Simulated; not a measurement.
LaSi3Rh:

```
La Rh Si
1.0
    -2.13487    2.13487    4.93463
     2.13487   -2.13487    4.93463
     2.13487    2.13487   -4.93463
La Rh Si
1 1 3
Direct
  0.99950 0.99950 0.00000
  0.65453 0.65453 0.00000
  0.76202 0.26202 0.50000
  0.26202 0.76202 0.50000
  0.41193 0.41193 0.00000
```

The cell is a database's computed one.

Base run:

| Quantity | Value |
| --- | --- |
| Program | unnamed code |
| Functional | PBEsol |
| Potentials or basis | built-in PAW |
| Cutoff | 420 eV |
| Density cutoff | 1680 eV |
| k mesh | 9 × 9 × 9 |
| Occupations | fermi-dirac, width 0.05 eV |
| Spin | no spin polarisation |

Its results: band gap on the k mesh none (metal or under the smearing width); pressure -2.8 GPa; largest force 0.106 eV/Å.

Problem. The run is repeated on the same cell with these changes: functional from PBEsol to LDA. What comes out?

Solution. Band gap on the k mesh none (metal or under the smearing width); pressure -5.1 GPa; largest force 0.191 eV/Å.

LDA binds more tightly than PBEsol, so the same cell stands under less pressure.

Caveats: the PAW data sets come from PBE, with cores solved anew for the run's functional, which leaves a small shift of forces and pressure.

Not every run made on this cell is shown here.

Wall times with 5 atoms in the input: LDA band structure, 17 s on 2 threads of Intel Xeon Platinum 8488C (Sapphire Rapids); PBEsol band structure, 28 s on 2 threads of Arm Neoverse V2. Each time covers all that its run computed. The hosts were shared, so the times are rough. The program was a development build.
